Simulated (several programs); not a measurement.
## MgSiP2 (I-42d) from semi-empirical methods to plane-wave DFT

Measured values to be reproduced:
- volume: 20.67 Å³ an atom (from the lattice constants; a axis; 300 K; a printed reference work on structure and thermal properties of II-IV-V2 chalcopyrite semiconductors)

An 8-atom cell of MgSiP2 started from a crystallographic database, relaxed with r2SCAN in the unnamed code, was computed with several methods. It is tetragonal, I-42d (No. 122); conventional cell a = 5.720 Å, c = 10.201 Å, 20.86 Å³ an atom. Around Mg lie 4 P at 2.54 Å; around Si lie 4 P at 2.25 Å; around P lie 2 Si at 2.25 Å and 2 Mg at 2.54 Å. Calculated for a static, non-magnetic cell.

```cif
data_structure
_symmetry_space_group_name_H-M 'I-42d'
_symmetry_Int_Tables_number 122
_cell_length_a 5.7198
_cell_length_b 5.7198
_cell_length_c 10.2009
_cell_angle_alpha 90.000
_cell_angle_beta 90.000
_cell_angle_gamma 90.000
_cell_volume 333.74
loop_
_atom_site_label
_atom_site_type_symbol
_atom_site_symmetry_multiplicity
_atom_site_Wyckoff_symbol
_atom_site_fract_x
_atom_site_fract_y
_atom_site_fract_z
_atom_site_occupancy
Mg1 Mg 4 b 0.50000 0.50000 0.00000 1
Si1 Si 4 a 0.00000 0.00000 0.00000 1
P1 P 8 d 0.20731 0.25000 0.12500 1
```

Gaps and times are for a single point on this cell; volume and bulk modulus come from each method's own relaxation or energy curve at fixed shape, which is too stiff where a cell has free coordinates or axes. Times are rough, from shared hosts (Arm Neoverse V2; NVIDIA H100 80GB HBM3), and each method has its own mesh and cell size. A double dagger marks a value from a curve with shape and coordinates held. PM6 (MOPAC), PM7 (MOPAC), GFN1-xTB (tblite), GFN2-xTB (tblite) treat a cluster of cells at its zone centre, which samples few k points: where these miss a band edge, the gap comes out too large for that reason alone. Gaps from k meshes are read at a limited set of points (mesh, symmetry points, PBE's band edges), so each method's own least gap may be somewhat smaller. xTB and the PM methods were fitted mostly to molecules, and can miss a solid's gap by electronvolts. Minimal bases can be far off for gaps. Times of the plane-wave ladder aren't listed, since it ran on unlike processors and cards. GLLB-SC's gap includes the derivative discontinuity. d marks a direct gap, i an indirect one (no mark: not told apart), a dash a value that wasn't computed or didn't pass its checks.

| method | kind | gap (eV) | own volume (Å³/atom) | bulk modulus (GPa) | atoms computed | processor time |
| --- | --- | --- | --- | --- | --- | --- |
| light PBE (260 eV and a coarse mesh) | light plane-wave | 1.35 d | – | – | 8 | 2.3 s |
| GFN1-xTB (tblite) | tight binding | 2.01 | 20.80‡ | 83‡ | cluster | – |
| GFN2-xTB (tblite) | tight binding | 2.43 | 21.26‡ | 65‡ | cluster | – |
| PM7 (MOPAC) | semi-empirical | 3.69 | – | – | cluster | – |
| PM6 (MOPAC) | semi-empirical | 6.51 | – | – | cluster | – |
| PBE | semilocal | 1.35 d | 21.19 | 75‡ | 8 | – |
| PBE/SZV (CP2K) | small basis | 2.40 d | – | – | 8 | – |
| PBE0 | hybrid | 2.67 d | – | – | 8 | – |
| r2SCAN | semilocal | 1.62 d | 20.86 | 83‡ | 8 | – |
| PBE/DZVP (CP2K) | small basis | 1.44 d | – | – | 8 | – |
| HSE06 | hybrid | 2.00 d | – | – | 8 | – |
| GLLB-SC (GPAW) | model potential | 2.49 | – | – | 8 | – |

Against HSE06 (2.00 eV) and with closed or daggered gaps left aside, the nearest gap at the points sampled is that of GFN1-xTB (tblite) (+0.01 eV) and the farthest that of PM6 (MOPAC) (+4.51 eV). HSE06 is only a yardstick of convenience, and nearness to it can be luck.

Volumes against r2SCAN's: PBE +1.6 %.

Comparison with experiment:
- Volume, measured 20.67 Å³ an atom: PBE +2.5 %, r2SCAN +0.9 %.
The calculations are for a static lattice; samples hold vibrations, temperature and, in optical gaps, excitons. A measured value is shown where most reports agree with it, and only for the quantities listed.
